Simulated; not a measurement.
How far is PAW off for Cs2PdC2?

```
Cs Pd C
1.0
     5.62360    0.00000    0.00000
    -2.81180    4.87018    0.00000
     0.00000    0.00000    5.29760
Cs Pd C
2 1 2
Direct
  0.33333 0.66667 0.27360
  0.66667 0.33333 0.72640
  0.00000 0.00000 0.00000
  0.00000 0.00000 0.38110
  0.00000 0.00000 0.61890
```

Atoms are numbered in the order listed.

The cell is COD entry 1526416, as deposited and not checked against the literature; nothing was relaxed.

Spin–orbit coupling is left out, though it moves levels of the heavy atoms by tenths of an eV or more.

Levels of theory: DFT, PBE, PAW with the program's default frozen-core files, scalar-relativistic; DFT, PBE, all-electron PAW with datasets made for the crystal, scalar-relativistic; DFT, PBE, all-electron LAPW, scalar-relativistic.

For PAW: a Γ-centred 6×6×5 k mesh, Fermi–Dirac smearing of 0.08 eV, cutoff 420 eV, no spin polarisation. The crystal-made all-electron datasets (AE datasets) take a cutoff of 720 eV at this cell. LAPW targets a basis error of 0.5 meV/atom. The runs share mesh, smearing and spin set-up. Plane-wave (PAW) pressures include the program's estimate of the Pulay term.

Stress and pressure are positive in compression.

Levels count from the top of the valence band.

```
                      quantity     PAW  AE datasets    LAPW
                pressure (GPa)    1.13         1.12    1.12
               stress xx (GPa)    1.04         1.05    1.05
               stress zz (GPa)    1.31         1.26    1.26
         force on C4, z (eV/Å)  -0.747       -0.732  -0.731
                 band gap (eV)   1.766        1.764   1.765
highest filled level at Γ (eV)  -1.125       -1.130  -1.130
  lowest empty level at Γ (eV)   2.667        2.667   2.667
highest filled level at H (eV)  -0.081       -0.081  -0.081
  lowest empty level at H (eV)   2.222        2.221   2.221
highest filled level at K (eV)  -0.533       -0.533  -0.533
  lowest empty level at K (eV)   2.440        2.439   2.439
```

PAW's pressure differs from the LAPW value by about 0.01 GPa or less. Datasets made for the crystal and LAPW share parts of one code, so their agreement isn't an independent check.

Time and hardware: 3 timed runs behind this (inputs of 5 atoms) needed 31 s to 9.8 min of wall time each, on 2 threads of Arm Neoverse V1. Launch command: `dft run input.yaml --threads 2 --pin off --max-ram 6144MiB --backend cpu --events-out ev --progress --plain --runs-dir out`. The hosts were shared with other jobs. The program was a development build.
